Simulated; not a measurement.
## MoW under changes of volume

One of the cells (15.831 Å³/atom); the others are scaled copies at fixed shape and fractional positions:

```
W Mo
1.0
     1.57928   -2.23430    0.00000
     1.57928    2.23430    0.00000
     0.00000    0.00000    4.48659
W Mo
1 1
Direct
  0.50000 0.50000 0.50000
  0.00000 0.00000 0.00000
```

The cell comes from a database or a generator and needn't be the stable form of this composition.

- Program: an electronic-structure code
- Functional: PBE
- Potentials or basis: built-in PAW
- Cutoff: 420 eV (not typed: the program's choice for these potentials)
- k mesh: 10 × 10 × 6
- Occupations: fermi-dirac, width 0.05 eV
- Spin: no spin polarisation

| volume (Å³/atom) | energy over the lowest point (meV/atom) | pressure (GPa) |
| --- | --- | --- |
| 14.881 | 73.01 | 23.1 |
| 15.198 | 34.96 | 15.6 |
| 15.515 | 11.07 | 8.8 |
| 15.831 | 0.00 | 2.6 |
| 16.148 | 0.49 | -2.9 |
| 16.465 | ? | ? |
| 16.781 | 31.62 | -12.4 |

Problem. What does the run at 16.465 Å³/atom give?

Solution. Energy over the lowest point 11.37 meV/atom; pressure -7.9 GPa.

Worked out: A Birch-Murnaghan fit of order 3 (a polynomial in V^(-2/3)) to the other rows has its minimum at 15.97 Å³/atom with B0 = V·E''(V) = 281 GPa and B' = 4.1 at fixed shape and positions, which overstates the stiffness. It gives 11.37 meV/atom at 16.465 Å³/atom, against the run's 11.37, and -dE/dV = -8.0 GPa, against -7.9.

Energies are extrapolated to zero smearing.

Cost: 7 timed runs behind this (PBE single point; inputs of 2 atoms) needed 2.2 to 3.4 s of wall time each (median 2.3 s), on one thread of Intel Xeon at 2.3 GHz. Launch command: `dft run input.yaml --threads 1 --pin off --max-ram 3584MiB --backend cpu --events-out ev --progress --plain --runs-dir out`. The hosts were shared, so the times are rough. The program was a development build.
